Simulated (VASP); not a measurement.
The system is Ti2GeC.

```
Ti Ge C
1.0
     3.08729    0.00000    0.00000
    -1.54365    2.67367    0.00000
     0.00000    0.00000   12.91561
Ti Ge C
4 2 2
Direct
  0.66667 0.33333 0.58934
  0.33333 0.66667 0.41066
  0.33333 0.66667 0.08934
  0.66667 0.33333 0.91066
  0.66667 0.33333 0.25000
  0.33333 0.66667 0.75000
  0.00000 0.00000 0.50000
  0.00000 0.00000 0.00000
```

The cell is a database's computed one.

* Program: VASP 6.6.1
* Task: relaxation of cell and atoms
* Functional: LDA
* Potentials or basis: VASP PAW LDA potentials, release 64 (Ti_sv, Ge_d, C)
* Cutoff: 600 eV
* k mesh: 15 × 15 × 3
* Occupations: methfessel-paxton, width 0.1 eV
* Spin: no spin polarisation

At the start: pressure -8.3 GPa; volume 13.33 Å³/atom.

Question: Where does the relaxation end?

Answer: Over 13 steps the energy falls by 16.7 meV/atom and the volume is 12.70 Å³/atom (-4.7 %); space group P6_3/mmc (No. 194, to 0.05 Å).

Step by step:
```
step  energy change (eV)  largest force (eV/Å)  pressure (GPa)  volume (Å³)
   1              0.0000                0.2975           -8.32       106.61
   2              0.1047                0.9582           12.92        96.29
   3             -0.1285                0.1875           -0.29       102.05
   4             -0.1286                0.1982           -0.11       101.96
   5             -0.1339                0.0147            0.03       101.62
   6             -0.1340                0.0064            0.03       101.58
   7             -0.1340                0.0112            0.07       101.58
   8             -0.1340                0.0113           -0.06       101.64
   9             -0.1340                0.0112           -0.01       101.63
  10             -0.1340                0.0114           -0.03       101.63
  11             -0.1340                0.0115           -0.07       101.63
  12             -0.1340                0.0113           -0.06       101.63
  13             -0.1340                0.0064            0.10       101.56
```

Final structure:
```yaml
crystal:
  lattice:
    - [3.03069, 0.00000, 0.00000]
    - [-1.51534, 2.62465, 0.00000]
    - [0.00000, 0.00000, 12.76809]
  atoms:
    - { symbol: Ti, position: [0.66667, 0.33333, 0.58954] }
    - { symbol: Ti, position: [0.33333, 0.66667, 0.41046] }
    - { symbol: Ti, position: [0.33333, 0.66667, 0.08954] }
    - { symbol: Ti, position: [0.66667, 0.33333, 0.91046] }
    - { symbol: Ge, position: [0.66667, 0.33333, 0.25000] }
    - { symbol: Ge, position: [0.33333, 0.66667, 0.75000] }
    - { symbol: C, position: [0.00000, 0.00000, 0.50000] }
    - { symbol: C, position: [0.00000, 0.00000, 0.00000] }
```

Cost: the LDA cell relaxation behind this (8 atoms in its input) took 15 min of wall time on 2 MPI ranks of AMD EPYC 9R45 (Zen 5). Command: `mpirun -np 2 vasp_std > vasp.out`. The host was shared with other jobs.
